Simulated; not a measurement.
CdIn2O4: competing structures

Computed with DFT PBE, scalar-relativistic, plane waves, PAW. All cells share a 420 eV cutoff and Γ-centred k meshes spaced at most about 0.3 Å⁻¹ (about 0.25 or finer for metals, 2π included). No spin polarisation.

Formation energies are uncorrected and refer to the elements' standard structures at the same level (O₂ as a molecule).

These are static total energies at zero pressure. Only the structures computed here compete, so a lower one can exist. The k mesh leaves some 4 meV/atom of noise in the energy of each metallic cell. Kohn–Sham gaps at this level usually fall short of measured ones. The zero gap of Imma, R-3m may come from the functional, which often closes small gaps.

Invented guesses and database cells were relaxed alike, and ends that match in structure were merged. ΔE counts from the first row. Coordination counts O atoms around Cd and In (those within 1.25 times the shortest such distance or 1.15 times the sum of covalent radii, 1.27 where that leaves under three; a plus sign parts nearer from farther groups; a slash parts the counts of unlike sites). The ends were matched against large subsets of the Crystallography Open Database and the Materials Project, so a missing match doesn't prove that a structure is unreported.

| # | reached from | type and space group | atoms | Å³/atom | coordination | ΔE (meV/atom) | gap on mesh (eV) | in databases |
| --- | --- | --- | --- | --- | --- | --- | --- | --- |
| 1 | a cell as deposited in COD | spinel, Fd-3m (No. 227) | 14 | 14.4 | Cd 4, In 6 | 0 | 0.92 | COD |
| 2 | a cell proposed by chemical analogy | Imma (No. 74) | 14 | 14.3 | Cd 6, In 4/6 | 75 | 0.00 | matches a Materials Project cell |
| 3 | a cell proposed by chemical analogy | Cmcm (No. 63) | 14 | 13.0 | Cd 2+4, In 6 | 93 | 0.38 | no match |
| 4 | a cell proposed by chemical analogy | R-3m (No. 166) | 7 | 15.0 | Cd 6, In 5 | 152 | 0.00 | no match |
| 5 | LiNi2O4 type (P2/m) | P2/m (No. 10) | 7 | 14.6 | Cd 2+4, In 6 | 154 | 0.47 | no match |

The lowest: Space group Fd-3m (No. 227), cubic, a = 9.316 Å. Cd has 4 O at 2.23 Å; In is surrounded by 6 O at 2.21 Å; O has 3 In at 2.21 Å and 1 Cd at 2.23 Å. Its energy over the elements is −1.434 eV/atom. It is a structure that the Crystallography Open Database (COD) lists.

```
Cd In O
1.0
     0.00000    4.65800    4.65800
     4.65800    0.00000    4.65800
     4.65800    4.65800    0.00000
Cd In O
2 4 8
Cartesian
  6.9870 6.9870 6.9870
  4.6580 4.6580 4.6580
  1.1645 3.4935 3.4935
  1.1645 1.1645 1.1645
  3.4935 1.1645 3.4935
  3.4935 3.4935 1.1645
  3.3721 3.3721 3.3721
  8.2729 5.7011 5.7011
  5.7011 5.7011 8.2729
  5.7011 8.2729 5.7011
  5.9439 5.9439 3.3721
  5.9439 3.3721 5.9439
  8.2729 8.2729 8.2729
  3.3721 5.9439 5.9439
```

The second: Space group Imma (No. 74), orthorhombic, a = 6.464 Å, b = 6.649 Å, c = 9.329 Å. Around Cd lie 6 O at 2.30–2.35 Å; In on a site of symmetry mm2 has 4 O at 2.09–2.13 Å; around In on a site of symmetry 2/m lie 6 O at 2.18–2.24 Å; O on its first site has 2 In at 2.09–2.18 Å and 2 Cd at 2.30 Å; 1 more site not described. Counting O atoms around Cd and In, the first has Cd 4, In 6 and the second has Cd 6, In 4/6. Cells relaxed within their symmetry can be saddle points. Some types were kept out of the candidates beforehand, so the set may lack a known form.
